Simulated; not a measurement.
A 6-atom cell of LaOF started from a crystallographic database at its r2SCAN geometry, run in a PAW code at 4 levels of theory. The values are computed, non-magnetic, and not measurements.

The LDA input:
```yaml
crystal:
  lattice:
    - [2.0247682218, 1.1690004779, 6.7381999678]
    - [-2.0247682218, 1.1690004779, 6.7381999678]
    - [0.0, -2.3380009559, 6.7381999678]
  atoms:
    - { symbol: La, position: [0.2581361286, 0.2581361286, 0.2581361286] }
    - { symbol: La, position: [0.7418638714, 0.7418638714, 0.7418638714] }
    - { symbol: O, position: [0.3772436615, 0.3772436615, 0.3772436615] }
    - { symbol: O, position: [0.6227563385, 0.6227563385, 0.6227563385] }
    - { symbol: F, position: [0.1293245056, 0.1293245056, 0.1293245056] }
    - { symbol: F, position: [0.8706754944, 0.8706754944, 0.8706754944] }
kpoints:
  mp_grid: { grid: [8, 8, 8] }
  band_path:
    path:
      - [0.0, 0.0, 0.0]
      - [0.5, 0.5, 0.5]
      - [0.8132678175, 0.1867321825, 0.5]
      - [0.5, -0.1867321825, 0.1867321825]
      - [0.5, 0.0, 0.0]
      - [0.3433660912, -0.3433660912, 0.0]
      - [0.6566339088, 0.0, 0.3433660912]
      - [0.5, 0.0, 0.5]
      - [-0.015625, 0.3125, -0.348958]
      - [0.0, 0.333333, -0.333333]
      - [0.5, -0.1680589642, 0.1680589642]
    npoints: 1
hamiltonian:
  xc: lda
scf:
  occupations: { method: fixed }
  n_extra_bands: 5
output:
  forces: true
  stress: true
  eigenvalues: true
```

Main results, then, where recorded, the levels near the gap in eV from the Fermi energy (columns number the bands from 0), one row a point of the path (Γ, T, H₂, H₀, L, S₀, S₂, F, (-0.016, 0.312, -0.349), Γ–S₀ (0.97), H₀–L (0.10)):
```
Crystal: 6 atoms, lattice volume = 95.694 Å³
Symmetry: 12 space group operations
Space group: R-3m (ITA 166)
```
```
Basis set: ecut = 420 eV, 1889 PW (Γ), FFT grids on a1−a3, a2−a3, a3
k-points: 65 of 512
SCF converged after 8 iterations
Free energy (F): -14863.124974 eV
Fermi energy:    7.869369 eV
--- Forces (eV/Å), atoms counted from 1 ---
  atom   1  La      0.00000      0.00000      0.08522
  atom   2  La      0.00000      0.00000    -0.08522
  atom   3  O       0.00000      0.00000    -0.07940
  atom   4  O       0.00000      0.00000      0.07940
  atom   5  F       0.00000      0.00000    -0.06322
  atom   6  F       0.00000      0.00000      0.06322
--- Stress (GPa, compression-positive) ---
       -6.733292       0.000000       0.000000
        0.000000      -6.733292       0.000000
        0.000000       0.000000      -6.690503
  P = ⅓ Tr σ = -6.7190 GPa (-67.190 kbar)
```
```tsv
band_19	band_20	band_21	band_22	band_23	band_24	band_25	band_26
-1.320	-1.320	-1.160	-1.160	-0.428	4.445	5.086	5.145
-1.349	-1.349	-1.212	-1.212	-0.653	4.690	5.148	5.148
-1.156	-1.064	-0.970	-0.874	0.024	4.162	4.810	5.013
-1.156	-1.064	-0.970	-0.874	0.024	4.162	4.810	5.013
-1.325	-1.193	-0.604	-0.452	-0.385	4.415	4.850	4.974
-1.130	-1.091	-0.928	-0.921	0.033	4.152	4.806	5.017
-1.130	-1.091	-0.928	-0.921	0.033	4.152	4.806	5.017
-1.127	-1.117	-0.700	-0.523	-0.393	4.462	4.906	4.919
-1.116	-1.103	-0.951	-0.900	0.036	4.148	4.802	5.021
-1.111	-1.108	-0.945	-0.907	0.036	4.148	4.803	5.020
-1.123	-1.097	-0.940	-0.912	0.036	4.149	4.803	5.020
```

The LDA gap is direct at Γ–S₀ (0.97 of the way from Γ): 4.11 eV.

Question: Another run on the same cell gave
```
Basis set: ecut = 420 eV, 1889 PW (Γ), FFT grids on a1−a2, a2, −a2+a3
k-points: 65 of 512
SCF converged after 12 iterations
Free energy (F): -15274.995861 eV
Fermi energy:    8.275084 eV
--- Forces (eV/Å), atoms counted from 1 ---
  atom   1  La      0.00000      0.00000      0.09577
  atom   2  La      0.00000      0.00000    -0.09577
  atom   3  O       0.00000      0.00000    -0.01772
  atom   4  O       0.00000      0.00000      0.01772
  atom   5  F       0.00000      0.00000    -0.01035
  atom   6  F       0.00000      0.00000      0.01035
--- Stress (GPa, compression-positive) ---
        1.530370       0.000000       0.000000
        0.000000       1.530370       0.000000
        0.000000       0.000000       1.710000
  P = ⅓ Tr σ = 1.5902 GPa (15.902 kbar)
```
```tsv
band_38	band_39	band_40	band_41	band_42	band_43	band_44	band_45	band_46	band_47	band_48	band_49	band_50	band_51	band_52	band_53
-1.252	-1.252	-1.248	-1.248	-1.171	-1.171	-1.127	-1.127	-0.413	-0.413	4.607	4.607	5.140	5.140	5.166	5.166
-1.376	-1.376	-1.285	-1.285	-1.222	-1.222	-1.174	-1.174	-0.617	-0.617	4.812	4.812	5.148	5.148	5.172	5.172
-1.130	-1.130	-1.034	-1.034	-0.957	-0.957	-0.861	-0.861	0.024	0.024	4.298	4.298	4.888	4.888	5.071	5.071
-1.130	-1.130	-1.034	-1.034	-0.957	-0.957	-0.861	-0.861	0.024	0.024	4.298	4.298	4.888	4.888	5.071	5.071
-1.321	-1.321	-1.178	-1.178	-0.584	-0.584	-0.471	-0.471	-0.364	-0.364	4.531	4.531	4.925	4.925	5.057	5.057
-1.107	-1.107	-1.056	-1.056	-0.923	-0.923	-0.901	-0.901	0.033	0.033	4.288	4.288	4.886	4.886	5.073	5.073
-1.107	-1.107	-1.056	-1.056	-0.923	-0.923	-0.901	-0.901	0.033	0.033	4.288	4.288	4.886	4.886	5.073	5.073
-1.182	-1.182	-1.057	-1.057	-0.676	-0.676	-0.530	-0.530	-0.379	-0.379	4.582	4.582	4.956	4.956	4.984	4.984
-1.104	-1.104	-1.059	-1.059	-0.939	-0.939	-0.888	-0.888	0.036	0.036	4.284	4.284	4.884	4.884	5.073	5.073
-1.101	-1.101	-1.061	-1.061	-0.933	-0.933	-0.894	-0.894	0.036	0.036	4.284	4.284	4.884	4.884	5.073	5.073
-1.104	-1.104	-1.059	-1.059	-0.929	-0.929	-0.899	-0.899	0.036	0.036	4.284	4.284	4.885	4.885	5.073	5.073
```
Which level of theory and mesh gave it?

Answer: It is PBE+SOC, with spin-orbit coupling since the bands come doubled, on 8×8×8; the blocks that differ from the first input, but for the band path:
```yaml
hamiltonian:
  xc: pbe
scf:
  occupations: { method: fixed }
  n_extra_bands: 10
magnetization:
  noncollinear: true
  spin_orbit: true
```
PBE+SOC gives a direct gap of 4.25 eV at Γ–S₀ (0.97 of the way from Γ). With the atoms held, the mean pressure is +1.59 GPa (compression positive).

HSE06. Against the first input these blocks differ (the band path and keys that only write files left aside):
```yaml
kpoints:
  mp_grid: { grid: [4, 4, 4] }
hamiltonian:
  xc: hse06
```

```
Basis set: ecut = 420 eV, 1889 PW (Γ), FFT grids on a1−a2, a2, −a2+a3
k-points: 13 of 64
Exchange kernel: α = 0.2500, screened, ω = 0.2079 Å⁻¹, Wigner–Seitz truncation, v(0) = 1036.8551 eV·Å³, q-mesh 4×4×4
hybrid outer 1: dexx = +3.834e-2 eV, tail = 1.21e-4 eV
hybrid outer 2: dexx = +3.271e-6 eV, tail = 3.79e-8 eV, Δε = 4.95e-3 eV, ΔF = 6.67e-3 eV/Å
hybrid outer 3: dexx = +6.229e-10 eV, tail = 2.06e-10 eV, Δε = 9.01e-5 eV, ΔF = 9.01e-5 eV/Å
hybrid SCF converged: 3 outer / 15 inner (+2 warm-up)
Free energy (F): -15272.893780 eV
Fermi energy:    7.156403 eV
--- Forces (eV/Å), atoms counted from 1 ---
  atom   1  La      0.00000      0.00000      0.19938
  atom   2  La      0.00000      0.00000    -0.19938
  atom   3  O       0.00000      0.00000    -0.00526
  atom   4  O       0.00000      0.00000      0.00526
  atom   5  F       0.00000      0.00000    -0.00209
  atom   6  F       0.00000      0.00000      0.00209
--- Stress (GPa, compression-positive) ---
       -0.680219       0.000000       0.000000
        0.000000      -0.680219       0.000000
        0.000000       0.000000      -0.519211
  P = ⅓ Tr σ = -0.6265 GPa (-6.265 kbar)
```
```tsv
band_19	band_20	band_21	band_22	band_23	band_24	band_25	band_26
-1.333	-1.331	-1.127	-1.127	-0.298	6.630	7.667	7.676
-1.371	-1.371	-1.165	-1.165	-0.498	7.076	7.658	7.658
-1.106	-1.006	-0.901	-0.793	0.173	6.055	7.306	8.032
-1.106	-1.006	-0.901	-0.793	0.173	6.055	7.306	8.032
-1.283	-1.148	-0.505	-0.353	-0.259	6.547	7.116	8.026
-1.077	-1.035	-0.858	-0.841	0.182	6.042	7.306	8.019
-1.077	-1.035	-0.858	-0.841	0.182	6.042	7.306	8.019
-1.088	-1.085	-0.592	-0.423	-0.267	6.469	7.736	7.962
-1.062	-1.047	-0.875	-0.827	0.186	6.039	7.293	8.017
-1.057	-1.053	-0.868	-0.835	0.186	6.038	7.296	8.017
-1.067	-1.044	-0.862	-0.840	0.186	6.039	7.296	8.018
```

With HSE06 the gap is 5.85 eV and direct, at Γ–S₀ (0.97 of the way from Γ). With the atoms held, the mean pressure is -0.6 GPa (compression positive). (The program warns that its thresholds are loose for a hybrid's stress.)

Question: In the first input these blocks are replaced (the band path and keys that only write files left aside):
```yaml
crystal:
  # lattice and atoms as above
  host: atoms
kpoints:
  mp_grid: { grid: [4, 4, 4] }
hamiltonian:
  xc:
    exchange: pbe
    correlation: pbe
    exx: { coeff: inverse_dielectric }
```
What comes out?

Answer:
```
ε∞ on k-mesh 4×4×4 of a primitive cell: xx 3.7178, yy 3.7178, zz 3.4082; 3/Tr ε∞, of that cell with its empty space = 0.2766576297424549
Basis set: ecut = 420 eV, 1889 PW (Γ), FFT grids on a1−a3, a2−a3, a3
k-points: 13 of 64
Exchange kernel: α = 0.2767, full range, Wigner–Seitz truncation, v(0) = 11113.8795 eV·Å³, q-mesh 4×4×4
hybrid outer 1: dexx = +7.004e-2 eV, tail = 2.31e-4 eV
hybrid outer 2: dexx = +3.731e-6 eV, tail = 7.70e-8 eV, Δε = 4.93e-3 eV, ΔF = 7.99e-3 eV/Å
hybrid outer 3: dexx = +1.648e-9 eV, tail = 4.92e-10 eV, Δε = 8.28e-5 eV, ΔF = 2.20e-4 eV/Å
hybrid SCF converged: 3 outer / 15 inner (+2 warm-up)
Free energy (F): -15271.870455 eV
Fermi energy:    6.613794 eV
--- Forces (eV/Å), atoms counted from 1 ---
  atom   1  La      0.00000      0.00000      0.18404
  atom   2  La      0.00000      0.00000    -0.18404
  atom   3  O       0.00000      0.00000      0.00102
  atom   4  O       0.00000      0.00000    -0.00102
  atom   5  F       0.00000      0.00000      0.00066
  atom   6  F       0.00000      0.00000    -0.00066
--- Stress (GPa, compression-positive) ---
       -0.879862       0.000000       0.000000
        0.000000      -0.879862       0.000000
        0.000000       0.000000      -0.725099
  P = ⅓ Tr σ = -0.8283 GPa (-8.283 kbar)
```
```tsv
band_19	band_20	band_21	band_22	band_23	band_24	band_25	band_26
-1.359	-1.354	-1.147	-1.147	-0.303	7.606	8.712	8.712
-1.398	-1.398	-1.186	-1.186	-0.509	8.088	8.696	8.696
-1.122	-1.020	-0.915	-0.806	0.176	7.048	8.361	9.120
-1.122	-1.020	-0.915	-0.806	0.176	7.048	8.361	9.120
-1.306	-1.164	-0.513	-0.359	-0.262	7.568	8.146	9.153
-1.093	-1.051	-0.871	-0.855	0.185	7.034	8.362	9.100
-1.093	-1.051	-0.871	-0.855	0.185	7.034	8.362	9.100
-1.108	-1.101	-0.601	-0.431	-0.270	7.478	8.867	9.038
-1.077	-1.063	-0.888	-0.840	0.189	7.031	8.349	9.097
-1.072	-1.069	-0.881	-0.848	0.189	7.031	8.351	9.098
-1.083	-1.059	-0.876	-0.853	0.189	7.031	8.351	9.099
```
With DDH-PBE0 the gap is 6.84 eV and direct, at Γ–S₀ (0.97 of the way from Γ). With the atoms held, the mean pressure is -0.8 GPa (compression positive). The stress of a hybrid is loosely converged here.

The hybrids run on coarser meshes, which limits their stresses and small splittings of levels.

Totals of different functionals, or with and without spin-orbit coupling, can't be compared.

Only the levels marked +SOC include spin-orbit coupling.

Cost: 8 timed runs behind this (inputs of 6 atoms) took 4.7 to 73 s of wall time each (median 25 s), on 2 threads of AMD EPYC 7R13 (Zen 3), plus one NVIDIA H100 GPU for 4 of the runs. Of these: LDA single point, 4.7 s on 2 threads; PBE band structure, 6.5 s on 2 threads; PBE relaxation, 24 s on 2 threads; r2SCAN relaxation, 31 s on 2 threads; HSE06 single point, 55 s on one NVIDIA H100 GPU, with 2 threads. The times give a sense of scale, and aren't a controlled comparison. The machines were shared, and the program was a development build.
